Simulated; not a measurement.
Ti2O, 3 atoms in the cell. It takes space group P-3m1 (No. 164, trigonal). Conventional cell: a = 2.919 Å, b = 2.919 Å, c = 4.713 Å, α = 90.00°, β = 90.00°, γ = 120.00°. Ti (site symmetry 3m) is surrounded by 3 O at 2.14 Å. O (site symmetry -3m) is surrounded by 6 Ti at 2.14 Å. 

- Program: an electronic-structure code
- Task: single point
- Functional: HSE06 form with a typed share of exact exchange
- Potentials or basis: built-in PAW
- Cutoff: 420 eV (not typed: the program's choice for these potentials)
- k mesh: 5 × 5 × 3
- Occupations: fermi-dirac, width 0.05 eV
- Spin: no spin polarisation
- Screening (1/Å): 0.2
- Share of exact exchange: 0.2

Potentials or basis: built-in PAW.

The run is started by

```bash
$ dft run input.yaml --threads 2 --pin off --max-ram 5632MiB --backend cpu --events-out ev --progress --plain --runs-dir out
```

Hardware: 2 threads of Intel(R) Xeon(R) 6975P-C (Granite Rapids), on a shared host.

Question: How long does it take, and how much memory?

Answer: Wall time 12 s on 2 threads of Intel(R) Xeon(R) 6975P-C (Granite Rapids) (shared host), peak memory 0.72 GiB. Counts: scf iterations 21, plane waves 687, k points 12, bands 19.
